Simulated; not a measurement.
HfOs:

```
Os Hf
1.0
     3.23900    0.00000    0.00000
     0.00000    3.23900    0.00000
     0.00000    0.00000    3.23900
Os Hf
1 1
Cartesian
  1.6195 1.6195 1.6195
  0.0000 0.0000 0.0000
```

- Program: an electronic-structure code
- Task: relaxation of cell and atoms
- Functional: PBE
- Potentials or basis: all-electron LAPW, scalar-relativistic
- Basis error allowed: 0.001 eV/atom
- k mesh: 8 × 8 × 8
- Occupations: fermi-dirac, width 0.05 eV
- Spin: no spin polarisation
- Hubbard terms: Hf d U = 2 eV, Os d U = 2 eV

At the start: volume 16.99 Å³/atom.

Where does the relaxation end?

Over 5 steps the energy falls by 13.8 meV/atom and the volume is 17.58 Å³/atom (+3.5 %); space group Pm-3m (No. 221, to 0.05 Å).

The path:
| step | energy change (eV) | largest force (eV/Å) | volume (Å³) |
| --- | --- | --- | --- |
| 1 | 0.0000 | 0.0000 | 33.98 |
| 2 | -0.0270 | 0.0000 | 35.36 |
| 3 | -0.0277 | 0.0000 | 35.17 |
| 4 | -0.0277 | 0.0000 | 35.16 |
| 5 | -0.0277 | 0.0000 | 35.16 |

Final structure:
```cif
data_structure
_symmetry_space_group_name_H-M 'P 1'
_symmetry_Int_Tables_number 1
_cell_length_a 3.2761
_cell_length_b 3.2761
_cell_length_c 3.2761
_cell_angle_alpha 90.000
_cell_angle_beta 90.000
_cell_angle_gamma 90.000
_cell_volume 35.16
loop_
_atom_site_label
_atom_site_type_symbol
_atom_site_fract_x
_atom_site_fract_y
_atom_site_fract_z
_atom_site_occupancy
Os1 Os 0.50000 0.50000 0.50000 1
Hf1 Hf 0.00000 0.00000 0.00000 1
```

Caveat: U is the effective U less J, on atomic orbitals that reach past the spheres; the U is typed as a test and isn't derived for this compound.

Time and hardware: the PBE+U cell relaxation behind this (2 atoms in its input) took 2.8 min (wall time) on one thread of Arm Neoverse N1, with a peak memory of 0.43 GiB. Command: `dft run input.yaml --threads 1 --pin off --max-ram 3072MiB --backend cpu --events-out ev --progress --plain --runs-dir out`. The host was shared with other jobs. The program was a development build.
